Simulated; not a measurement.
**YHg: further runs on the relaxed cell**

One table from this session's results is given with a row withheld; the runs are named, their logs left out.

Computed with an electronic-structure code (DFT PBE, scalar-relativistic, plane waves, PAW, unless a step's input says otherwise).

## Starting point

The structure is cubic, space group Pm-3m (No. 221). Conventional cell: a = 3.727 Å, b = 3.727 Å, c = 3.727 Å, α = 90.00°, β = 90.00°, γ = 90.00°. Y (site symmetry m-3m) is surrounded by 8 Hg at 3.23 Å. Hg (site symmetry m-3m) has 8 Y at 3.23 Å as nearest neighbours.

Structure file:

```cif
data_structure
_symmetry_space_group_name_H-M 'P 1'
_symmetry_Int_Tables_number 1
_cell_length_a 3.7274
_cell_length_b 3.7274
_cell_length_c 3.7274
_cell_angle_alpha 90.000
_cell_angle_beta 90.000
_cell_angle_gamma 90.000
_cell_volume 51.79
loop_
_atom_site_label
_atom_site_type_symbol
_atom_site_fract_x
_atom_site_fract_y
_atom_site_fract_z
_atom_site_occupancy
Y1 Y 0.50000 0.50000 0.50000 1
Hg1 Hg 0.00000 0.00000 0.00000 1
```

This cell was relaxed beforehand with the same method: volume 25.89 Å³/atom, gap on the mesh none (metal).

The first run:

input.yaml reads:

```yaml
crystal:
  lattice:
    - [3.7274121603, 0.0, 0.0]
    - [0.0, 3.7274121603, 0.0]
    - [0.0, 0.0, 3.7274121603]
  atoms:
    - { symbol: "Y", position: [0.5, 0.5, 0.5] }
    - { symbol: Hg, position: [0.0, 0.0, 0.0] }
basis:
  ecutwfc: 420
kpoints:
  mp_grid: { grid: [12, 12, 12] }
  band_path:
    path:
      - [[0.0, 0.0, 0.0], [0.0, 0.5, 0.0], [0.5, 0.5, 0.0], [0.0, 0.0, 0.0], [0.5, 0.5, 0.5], [0.0, 0.5, 0.0]]
      - [[0.5, 0.5, 0.5], [0.5, 0.5, 0.0]]
    npoints: 14
hamiltonian:
  xc: pbe
scf:
  occupations: { method: gaussian, width: 0.1 }
output:
  forces: true
  stress: true
  eigenvalues: true
  populations: true
  dos: { projected: true, de: 0.02, nscf_kmesh: { grid: [18, 18, 18] } }
  bader: true
```

Steps of the session up to this table: Bands, states and charges; The cell as listed, for comparison; Point at V/V0 = 0.97; Volume × 1.03; Volume × 0.94; The cell scaled to 1.06 of its volume; Volume × 0.91; Point at V/V0 = 1.10; The cell scaled to 0.88 of its volume.

One table of the session follows, with a row left open; its other results are not shown here.

It belongs to the step «Fit of the equation of state». 

| volume (Å³/atom) | energy above the lowest point (meV/atom) | pressure (GPa) |
| --- | --- | --- |
| 22.786 | 96.2 | 11.11 |
| 23.563 | 51.0 | 7.62 |
| 24.340 | 21.4 | 4.65 |
| 25.117 | 5.0 | 2.13 |
| 25.894 | 0.0 | -0.01 |
| 26.670 | 4.6 | -1.81 |
| 27.447 | ? | ? |
| 28.483 | 44.4 | -5.01 |

Q: Estimate the row for volume (Å³/atom) = 27.447 from the others.

Worked estimate for «energy above the lowest point (meV/atom)». A straight line through the neighbours (26.670, 4.6) and (28.483, 44.4) gives 4.6 + (44.4 − 4.6) × (27.447 − 26.670) / (28.483 − 26.670) = 21.7; a parabola fitted to 3 rows on both sides gives 16.7.

**Answer.** energy above the lowest point (meV/atom): 17.2; pressure (GPa): -3.34. In «energy above the lowest point (meV/atom)» the line misses by +4.5 and the parabola by -0.5.

To keep in mind: The projections leave out shells that the potentials don't hold, such as empty d states.

Wall-clock times with 2 atoms in the input, where recorded: PBE single point (9 runs), 3.2 to 21 s each on one thread (processor not recorded); PBE cell relaxation, 12 s on one thread of Intel Xeon 6975P-C (Granite Rapids). Each time covers all that its run computed. Some hosts were shared, so the times are rough. The program was a development build.
